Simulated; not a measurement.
## Bi$_{2}$Pd: strain energy, fitted

Bi$_{2}$Pd, I4/mmm, a = 3.360 Å, c = 12.800 Å. The structure is a COD entry; whether it is the stable form wasn't checked. The program: PBEsol, PAW, 420 eV, Γ-centred 10×10×4 mesh on 6 atoms, Gaussian smearing 0.10 eV; no spin polarisation. Series: biaxial strain in the a-b plane, c and atoms relaxed; x is the strain in per cent. y is the free energy over the unstrained cell, V0 = 24.083 Å³/atom.

| x (%) | y (meV/atom) |
| --- | --- |
| -4.5 | ? |
| -3.0 | 16.29 |
| -1.5 | 4.31 |
| 0.0 | 0.00 |
| 1.5 | 2.82 |
| 3.0 | 13.26 |
| 4.5 | 29.56 |

Problem. Fit y = c2 x² + c3 x³ to the other rows, turn c2 into a modulus, and predict the missing energy.

Solution. Least squares on the rows shown. y = 1.6609 x² − 0.046813 x³. In eV per unit strain² c2 is 16.61; M is the biaxial modulus (E = M V0 ε²): 16.61 × 160.2 / (24.083) = 110 GPa. The unstrained cell keeps some stress along the strain, worth a slope of -0.25 meV/atom per %, which the form leaves out. With a term in x⁴ added, the coefficient of x² becomes 1.574, 5 % less, which shows how far this figure hangs on the form. At x = -4.5 the fit asked for gives 37.90 meV/atom. The run gave 36.77 meV/atom, so the fit is 1.13 meV/atom too high, 3.1 % of the span of the series, against an rms of 0.44 meV/atom on the fitted rows. The row lies outside the fitted range. With a term in x⁴ added, a fit to the same known rows predicts 40.27 meV/atom, further off still.

Spin–orbit coupling is left out, which can shift energies with elements as heavy as these.

Wall time of the runs with 6 atoms in the input, where recorded: PBEsol single point, 23 s on one thread of Arm Neoverse V1; PBEsol cell relaxation (6 runs), 2 to 2.7 min each on one thread of Arm Neoverse V2. Launch command: `dft run input.yaml --threads 1 --pin off --max-ram 2560MiB --backend cpu --events-out ev --progress --plain --runs-dir out`. This isn't a like-for-like benchmark. The hosts were shared with other jobs. The program was a development build.
